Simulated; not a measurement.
## Gradients around a point defect in ZnO with Cd replacing Zn

Defect: Cd replacing Zn, neutral cell, 48 atoms; a supercell of ZnO (wurtzite type, P6_3mc) built from an entry of the Crystallography Open Database (COD), with the ions relaxed around the defect (PBE).

```yaml
crystal:
  lattice:
    - [9.74820, 0.00000, 0.00000]
    - [-3.24940, 5.62813, 0.00000]
    - [0.00000, 0.00000, 10.40760]
  atoms:
    - { symbol: Cd, position: [0.10823, 0.33217, 0.00127] }
    - { symbol: Zn, position: [0.11111, 0.33362, 0.50026] }
    - { symbol: Zn, position: [0.11215, 0.83394, 0.00080] }
    - { symbol: Zn, position: [0.10924, 0.83162, 0.50006] }
    - { symbol: Zn, position: [0.44558, 0.33136, 0.00079] }
    - { symbol: Zn, position: [0.44623, 0.33446, 0.49972] }
    - { symbol: Zn, position: [0.44953, 0.84047, 0.99965] }
    - { symbol: Zn, position: [0.44703, 0.83549, 0.50003] }
    - { symbol: Zn, position: [0.77674, 0.33560, 0.00093] }
    - { symbol: Zn, position: [0.77714, 0.33521, 0.50013] }
    - { symbol: Zn, position: [0.77274, 0.82579, 0.00023] }
    - { symbol: Zn, position: [0.77651, 0.82980, 0.50052] }
    - { symbol: Zn, position: [0.22405, 0.16457, 0.25496] }
    - { symbol: Zn, position: [0.22351, 0.16518, 0.74520] }
    - { symbol: Zn, position: [0.22491, 0.67202, 0.25461] }
    - { symbol: Zn, position: [0.22436, 0.67094, 0.74548] }
    - { symbol: Zn, position: [0.55627, 0.16730, 0.24951] }
    - { symbol: Zn, position: [0.55603, 0.16776, 0.75038] }
    - { symbol: Zn, position: [0.55501, 0.66614, 0.24940] }
    - { symbol: Zn, position: [0.55492, 0.66561, 0.75071] }
    - { symbol: Zn, position: [0.88480, 0.16283, 0.25552] }
    - { symbol: Zn, position: [0.88560, 0.16400, 0.74476] }
    - { symbol: Zn, position: [0.88942, 0.66742, 0.24918] }
    - { symbol: Zn, position: [0.88885, 0.66658, 0.75139] }
    - { symbol: O, position: [0.11063, 0.33306, 0.21012] }
    - { symbol: O, position: [0.11070, 0.33347, 0.69224] }
    - { symbol: O, position: [0.11217, 0.83393, 0.19125] }
    - { symbol: O, position: [0.10865, 0.83122, 0.68909] }
    - { symbol: O, position: [0.44395, 0.33258, 0.19115] }
    - { symbol: O, position: [0.44622, 0.33457, 0.68905] }
    - { symbol: O, position: [0.44468, 0.83386, 0.19033] }
    - { symbol: O, position: [0.44747, 0.83584, 0.68952] }
    - { symbol: O, position: [0.77880, 0.33352, 0.19113] }
    - { symbol: O, position: [0.77727, 0.33592, 0.68950] }
    - { symbol: O, position: [0.77768, 0.83341, 0.19058] }
    - { symbol: O, position: [0.77634, 0.82904, 0.69006] }
    - { symbol: O, position: [0.22296, 0.16609, 0.44466] }
    - { symbol: O, position: [0.23101, 0.15607, 0.93359] }
    - { symbol: O, position: [0.22371, 0.66888, 0.44448] }
    - { symbol: O, position: [0.23334, 0.69290, 0.93396] }
    - { symbol: O, position: [0.55605, 0.16722, 0.43922] }
    - { symbol: O, position: [0.55806, 0.17115, 0.93996] }
    - { symbol: O, position: [0.55554, 0.66648, 0.43922] }
    - { symbol: O, position: [0.55184, 0.66196, 0.94080] }
    - { symbol: O, position: [0.88715, 0.16495, 0.44533] }
    - { symbol: O, position: [0.86714, 0.14905, 0.93348] }
    - { symbol: O, position: [0.88856, 0.66663, 0.43893] }
    - { symbol: O, position: [0.89013, 0.66829, 0.94206] }
```

Sites (sets of like atoms) are named by element and the number of their first atom in this list.

The defect sits at fractional position (0.1082, 0.3322, 0.0013).

Computed with an electronic-structure code: DFT, PBE, plane waves and PAW (field gradients read without the response of the frozen cores, which leaves them typically 4 to 6 % off), scalar-relativistic, 420 eV cutoff, Γ-centred 3×4×3 k-points, Fermi–Dirac smearing 0.01 eV.

V_zz is the principal component of the electric field gradient with the largest magnitude, η = (V_xx − V_yy)/V_zz and C_Q = eQV_zz/h.

Moments used: Q(17O) = -25.58 mb; Q(67Zn) = 122.0 mb. A dash for C_Q marks nuclei without such a moment.

**Question.** What gradients do the nuclei at and around the defect feel?

**Answer.** The run is not spin-polarised.

```json
{"site": "Cd", "atoms alike": "1", "distance (Å)": "0.00", "V_zz (10²¹ V/m²)": "1.33", "η": "0.54", "C_Q (MHz)": "–"}
{"site": "O38", "atoms alike": "1", "distance (Å)": "2.15", "V_zz (10²¹ V/m²)": "-1.21", "η": "0.07", "C_Q (MHz)": "0.751"}
{"site": "O40", "atoms alike": "1", "distance (Å)": "2.15", "V_zz (10²¹ V/m²)": "-1.27", "η": "0.27", "C_Q (MHz)": "0.785"}
{"site": "O46", "atoms alike": "1", "distance (Å)": "2.15", "V_zz (10²¹ V/m²)": "-1.04", "η": "0.47", "C_Q (MHz)": "0.643"}
{"site": "O25", "atoms alike": "1", "distance (Å)": "2.17", "V_zz (10²¹ V/m²)": "-1.23", "η": "0.08", "C_Q (MHz)": "0.761"}
{"site": "O26", "atoms alike": "1", "distance (Å)": "3.22", "V_zz (10²¹ V/m²)": "-0.63", "η": "0.42", "C_Q (MHz)": "0.388"}
{"site": "Zn3", "atoms alike": "1", "distance (Å)": "3.24", "V_zz (10²¹ V/m²)": "-1.66", "η": "0.56", "C_Q (MHz)": "-4.90"}
{"site": "Zn8", "atoms alike": "1", "distance (Å)": "6.14", "V_zz (10²¹ V/m²)": "0.35", "η": "0.19", "C_Q (MHz)": "1.04"}
{"site": "O41", "atoms alike": "1", "distance (Å)": "6.72", "V_zz (10²¹ V/m²)": "-0.25", "η": "0.94", "C_Q (MHz)": "0.155"}
```

The nearest sites are listed, then the nearest (where missing) and the farthest of each element: 9 of 48 sites, with |V_zz| up to 1.18 on the others.

In the pure host the sites of O and Zn aren't cubic and carry a gradient already, which isn't given here, so their values aren't the defect's effect alone.

The impurity has 4 O at 2.15–2.17 Å; also 1 O at 3.22 Å.

The defect repeats with the cell of 48 atoms, so it feels its images. Zn3, Zn8 and O41 lie about as near to a second image as to the first, so V_zz and η there (zeros too) aren't those beside a lone defect. The shape of the repeated cell lowers the symmetry of the defect's site from 3m to 1, so η and the spread among like neighbours partly reflect the cell. Without spin–orbit coupling (the program notes it for Cd) the gradients can shift by some per cent, and by up to a factor of two as the program warns. With a gap of 0.7 eV on this mesh, small gradients can still move by 0.1 × 10²¹ V/m² or more as the k-mesh gets denser. The cell keeps the host's lattice, and with the defect in it the PBE pressure is 7 GPa. Where η is near 1 the sign of V_zz means little.

Time and hardware: the run behind this (48 atoms in its input) took 9.2 min (wall time) on 4 threads of Intel Xeon Platinum 8259CL (Skylake/Cascade Lake), with a peak memory of 5 GiB. Launch command: `dft run input.yaml --threads 4 --pin off --max-ram 8192MiB --backend cpu --events-out ev --progress --plain --runs-dir out`. The machine was shared with other jobs. The program was a development build.
